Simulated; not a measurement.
# MgO: the effect of functional

MgO:

```
Mg O
1.0
     3.32969    0.00000    0.00000
    -1.66485    2.88360    0.00000
     0.00000    0.00000    5.01588
Mg O
2 2
Direct
  0.66667 0.33333 0.50216
  0.33333 0.66667 0.00216
  0.66667 0.33333 0.90244
  0.33333 0.66667 0.40244
```

Measurements of this composition are mostly on another form, of space group No. 225.

The cell isn't the ideal one: volume scaled by 1.02.

Alike in all runs:

| Item | Value |
| --- | --- |
| Program | unnamed code |
| Task | single point |
| Potentials or basis | all-electron LAPW, scalar-relativistic |
| Basis error allowed | 0.002 eV/atom |
| k mesh | 9 × 9 × 6 |
| Occupations | fermi-dirac, width 0.05 eV |
| Spin | no spin polarisation |

```tsv
functional	cutoff	gap on the mesh (eV)	pressure (GPa)	largest force (eV/Å)
LDA	327 eV (chosen from the basis error)	?	?	?
PBEsol	327 eV (chosen from the basis error)	3.24	-2.0	0.03
r2SCAN	328 eV (chosen from the basis error)	4.03	-3.0	0.04
```

**Question.** What does the run with functional LDA give?

**Answer.** gap on the mesh 3.25 eV; pressure -6.2 GPa; largest force 0.06 eV/Å.

Caveats: an odd mesh through Γ misses points on the zone boundary, where band edges often lie.

Wall time of the runs with 4 atoms in the input: LDA single point, 11 s; PBEsol single point, 13 s; r2SCAN single point, 13 s. They ran on 2 threads of AMD EPYC 7R43 (Zen 3). The times give a sense of scale, and aren't a controlled comparison. The hosts were shared, so the times are rough. The program was a development build.
